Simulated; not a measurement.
Method: DFT PBE, scalar-relativistic, plane waves, PAW.

Plane waves to 420 eV, a k mesh through Γ of 15×15×15 on the computed 4-atom cell and Gaussian smearing (0.10 eV); no spin polarisation.

Structure with the computed forces (eV/Å) in the last three columns:

```xyz
4
Lattice="1.8188 1.0501 8.4885 -1.8188 1.0501 8.4885 0.0000 -2.1001 8.4885" Properties=species:S:1:pos:R:3:forces:R:3 pbc="T T T" pressure_GPa=7.75
Y     0.0000    0.0000    5.3946    0.0000    0.0000    2.3450
Y     0.0000    0.0000   20.0708    0.0000    0.0000   -2.3450
Cl    0.0000    0.0000    9.8409    0.0000    0.0000    0.0310
Cl    0.0000    0.0000   15.6245    0.0000    0.0000   -0.0310
```

Stress tensor (GPa, compression positive):

```
 5.05  0.00  0.00
 0.00  5.05  0.00
 0.00  0.00 13.15
```

The cell holds layers, and where no dispersion correction was added their binding is poorly described.

The PBE single point behind this (4 atoms in its input) took 91 s of wall time on one thread (processor not recorded). Command: `dft run input.yaml --threads 1 --pin off --max-ram 1331MiB --backend cpu --events-out ev --progress --plain --runs-dir out`. The program was a development build.
